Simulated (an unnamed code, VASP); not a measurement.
This is a calculation of CuO (Tenorite) for the unnamed code.

File input.yaml:

```yaml
crystal:
  lattice:
    - [2.34465, -1.7134, 0.0]
    - [2.34465, 1.7134, 0.0]
    - [-0.8605543552, 0.0, 5.0594363927]
  atoms:
    - { symbol: Cu, position: [0.4968, 0.0032, 0.5] }
    - { symbol: Cu, position: [0.0032, 0.4968, 0.0] }
    - { symbol: O, position: [0.4056, 0.5714, 0.7537] }
    - { symbol: O, position: [0.5714, 0.4056, 0.2537] }
hamiltonian:
  xc: pbe
  pseudopotentials: { kind: paw }
kpoints:
  mp_grid: { grid: [10, 10, 5] }
  band_path:
    path:
      - [[0.0, 0.0, 0.0], [-0.5, -0.5, 0.0], [-0.5249462874, -0.5249462874, 0.3256415493], [-0.5, -0.5, 0.5], [-0.6336780905, -0.3663219095, 0.5]]
      - [[-0.3663219095, 0.3663219095, 0.5], [0.0, 0.0, 0.5], [-0.4750537126, -0.4750537126, 0.6743584507]]
      - [[-0.5, -0.5, 0.0], [-0.6126314136, -0.3873685864, 0.0]]
      - [[-0.3873685864, 0.3873685864, 0.0], [0.0, 0.0, 0.0], [-0.5, 0.0, 0.0]]
      - [[-0.5, 0.0, 0.5], [0.0, 0.0, 0.0]]
    npoints: 14
scf:
  occupations: { method: fermi_dirac, width: 0.05 }
  n_extra_bands: 10
output:
  forces: true
  stress: true
  eigenvalues: true
  fatbands: true
```

Potentials or basis: unnamed-code PAW.

Command:

```console
$ dft run input.yaml --threads 2 --pin off --max-ram 5632MiB --backend cpu --events-out ev --progress --plain --runs-dir out
```

Translate it to VASP 6.6.1. Potentials there: VASP PAW PBE potentials, release 64 (Cu_GW, O_GW).

As run (the cutoff follows the program's own potentials):

INCAR

```
ALGO = Normal
EDIFF = 1E-6
ENCUT = 550
GGA = PE
ISIF = 2
ISMEAR = -1
LASPH = True
LCHARG = False
LMAXMIX = 4
LREAL = False
LWAVE = False
NELM = 80
PREC = Accurate
SIGMA = 0.05
```

Contents of KPOINTS:

```
k-points
0
Gamma
  10 10 5
```

POSCAR

```
CuO
1.0
    2.3446500000     -1.7134000000      0.0000000000
    2.3446500000      1.7134000000      0.0000000000
   -0.8605543552      0.0000000000      5.0594363927
Cu O
2 2
Direct
    0.4968000000      0.0032000000      0.5000000000
    0.0032000000      0.4968000000      0.0000000000
    0.4056000000      0.5714000000      0.7537000000
    0.5714000000      0.4056000000      0.2537000000
```

Contents of KPOINTS_OPT:

```
path GYFLI,I1ZF1,YX1,XGN,MG
15
line-mode
reciprocal
 0.0000000000  0.0000000000  0.0000000000  G
-0.5000000000 -0.5000000000  0.0000000000  Y

-0.5000000000 -0.5000000000  0.0000000000  Y
-0.5249462874 -0.5249462874  0.3256415493  F

-0.5249462874 -0.5249462874  0.3256415493  F
-0.5000000000 -0.5000000000  0.5000000000  L

-0.5000000000 -0.5000000000  0.5000000000  L
-0.6336780905 -0.3663219095  0.5000000000  I

-0.3663219095  0.3663219095  0.5000000000  I1
 0.0000000000  0.0000000000  0.5000000000  Z

 0.0000000000  0.0000000000  0.5000000000  Z
-0.4750537126 -0.4750537126  0.6743584507  F1

-0.5000000000 -0.5000000000  0.0000000000  Y
-0.6126314136 -0.3873685864  0.0000000000  X1

-0.3873685864  0.3873685864  0.0000000000  X
 0.0000000000  0.0000000000  0.0000000000  G

 0.0000000000  0.0000000000  0.0000000000  G
-0.5000000000  0.0000000000  0.0000000000  N

-0.5000000000  0.0000000000  0.5000000000  M
 0.0000000000  0.0000000000  0.0000000000  G
```

Potentials or basis: VASP PAW PBE potentials, release 64 (Cu_GW, O_GW).

Run with:

```sh
$ cat potpaw_PBE.64/Cu_GW/POTCAR potpaw_PBE.64/O_GW/POTCAR > POTCAR
$ mpirun -np 1 vasp_std > vasp.out
```

Both were run:

|  | VASP | unnamed code | unnamed code less VASP |
| --- | --- | --- | --- |
| gap on the k mesh at the Fermi level (eV) | none | none | - |
| pressure (GPa) | 4.6 | 5.7 | +1.06 |
| largest component of the traceless stress (GPa) | 1.67 | 1.74 | +0.072 |
| rms of the force components (eV/Å) | 0.431 | 0.433 | +0.0018 |

Atom by atom the forces differ by 0.005 eV/Å (rms over components). A gap of «none» marks a metal or a gap that the smearing closes. The two sets of potentials don't hold the same shells in valence.

Caveats: the run has no spin polarisation; semilocal functionals often make such compounds metallic where correlation or magnetic order opens a gap, which also shifts bond lengths; the pressure holds a Pulay correction of +0.7 GPa for the finite cutoff (unnamed code).

Cost of the runs:

- unnamed code: 11 s of wall time on 2 threads of an Intel Xeon 6975P-C (Granite Rapids), started by `dft run input.yaml --threads 2 --pin off --max-ram 5632MiB --backend cpu --events-out ev --progress --plain --runs-dir out`.

Each run was timed once on a shared host, so it is rough. A time includes anything else that the run computed. The unnamed code was a development build. These times show the scale of the cost.
